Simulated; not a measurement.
Runs of the program on Na2S. Symmetry: Fm-3m, No. 225, cubic system. Conventional cell: a = 6.547 Å, b = 6.547 Å, c = 6.547 Å, α = 90.00°, β = 90.00°, γ = 90.00°. S (site symmetry m-3m) is surrounded by 8 Na at 2.83 Å. Na (site symmetry -43m) is surrounded by 4 S at 2.83 Å.

```tsv
task	level	cell	cutoff (eV)	basis error allowed	gap on the mesh (eV)	pressure (GPa)	V0 of scaled cells (Å³/atom)	B0 (GPa)
single point	PBE	as given	157	0.001 eV/atom	2.48	0.3	-	-
single point	PBE	atoms moved at random, drawn with an rms of 0.05 Å	162	0.001 eV/atom	2.45	0.3	-	-
equation of state	PBE	as given	-	0.001 eV/atom	-	-	23.62	(b)
equation of state	r2SCAN	as given	-	0.002 eV/atom	-	-	22.99	31
equation of state	PBEsol	as given	-	0.002 eV/atom	-	-	22.90	(a)
```

Alike in all rows: potentials or basis all-electron LAPW, scalar-relativistic; no spin polarisation; k mesh 7 × 7 × 7; smearing fermi-dirac 0.05 eV.

Q: Estimate the missing entries.

A: (a) 29; (b) 28.

Timing: 5 timed runs behind this (inputs of 3 atoms) took 2.3 to 26 s of wall time each (median 15 s), on 2 threads of various AMD EPYC and Arm Neoverse processors. The hosts were shared, and the program was a development build.
